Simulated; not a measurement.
HfS2: band structure with r2SCAN+U

**What was measured.**

From “Stress-Tuned Optical Transitions in Layered 1T-MX2 (M= Hf, Zr, Sn; X= S, Se) Crystals”, 2022, arxiv:2210.12074, for a bulk crystal of HfS2: band gap 1.96 eV (indirect).

HfS2:

```xyz
3
Lattice="3.6397 0.0000 0.0000 -1.8198 3.1520 0.0000 0.0000 0.0000 6.0556" Properties=species:S:1:pos:R:3 pbc="T T T"
Hf    0.0000    0.0000    0.0000
S     0.0000    2.1014    1.4294
S     1.8198    1.0507    4.6262
```

The cell is a database's computed one.

```json
{
 "Program": "unnamed code",
 "Task": "band structure",
 "Functional": "r2SCAN",
 "Potentials or basis": "built-in PAW",
 "Cutoff": "500 eV (not typed: the program's choice for these potentials)",
 "k mesh": "8 × 8 × 5",
 "Occupations": "fermi-dirac, width 0.05 eV",
 "Spin": "no spin polarisation",
 "Hubbard terms": "Hf d U = 3 eV",
 "Path": "[[\"G\", \"M\", \"K\", \"G\", \"A\", \"L\", \"H\", \"A\"], [\"L\", \"M\"], [\"K\", \"H\"]]",
 "Points for each segment of the path": "14",
 "Hubbard projectors": "ortho-atomic (the default)",
 "Double counting": "fll (the default)"
}
```

* Pressure: 3.7 GPa
* Largest force: 0.262 eV/Å
* Band gap on the k mesh: 2.04 eV, indirect (least direct gap 2.77 eV)
* Band gap along the path: 2.02 eV, indirect (least direct gap 2.83 eV)

Forces in eV/Å, atoms in the order of the input:
```
Hf   0.000  0.000  0.000
S    0.000  0.000  0.262
S    0.000  0.000 -0.262
```

Stress tensor (GPa, compression positive):
```
4.45 0.00 0.00
0.00 4.45 0.00
0.00 0.00 2.09
```

Levels at the corners of the path, in eV from the valence-band top:
```tsv
point	band 15	band 16	band 17	band 18	band 19	band 20	band 21	band 22	band 23	band 24
Γ	-2.84	-2.84	-0.09	-0.09	-0.07	2.93	2.93	3.49	5.95	5.95
M	-3.03	-2.52	-2.29	-1.83	-1.37	2.15	4.91	4.94	6.75	6.88
K	-3.44	-3.44	-2.05	-2.05	-1.76	3.58	4.54	4.54	6.04	6.04
Γ	-2.84	-2.84	-0.09	-0.09	-0.07	2.93	2.93	3.49	5.95	5.95
A	-2.81	-2.81	-1.64	-0.17	-0.17	2.90	2.90	3.80	6.26	6.26
L	-3.49	-2.62	-2.25	-1.19	-0.97	2.02	4.90	4.98	6.23	6.47
H	-3.58	-3.58	-2.15	-1.81	-1.81	3.76	4.28	4.28	6.45	6.45
A	-2.81	-2.81	-1.64	-0.17	-0.17	2.90	2.90	3.80	6.26	6.26
L	-3.49	-2.62	-2.25	-1.19	-0.97	2.02	4.90	4.98	6.23	6.47
M	-3.03	-2.52	-2.29	-1.83	-1.37	2.15	4.91	4.94	6.75	6.88
K	-3.44	-3.44	-2.05	-2.05	-1.76	3.58	4.54	4.54	6.04	6.04
H	-3.58	-3.58	-2.15	-1.81	-1.81	3.76	4.28	4.28	6.45	6.45
```

Eigenvalues of the final occupation matrices:
```
  site  spin  trace               eigenvalues
site 1     1   1.21  0.15 0.16 0.16 0.37 0.37
```

Wall time 14 s on 2 threads of Arm Neoverse V2 (shared host), peak memory 0.56 GiB.

Against the measured gap of HfS2, 1.96 eV (indirect; quoted in “Stress-Tuned Optical Transitions in Layered 1T-MX2 (M= Hf, Zr, Sn; X= S, Se) Crystals”, 2022, arxiv:2210.12074), the calculated 2.02 eV is off by +0.06 eV. Spin-orbit coupling on Hf is left out. The value is that of r2SCAN+U, without temperature or zero-point motion. The cell is a database's relaxed one, not the measured one, which moves gaps too.

Caveat: spin-orbit coupling is left out, which moves the levels of the heavy elements; the PAW data sets come from PBE, with cores solved anew for the run's functional, which leaves a small shift of forces and pressure.
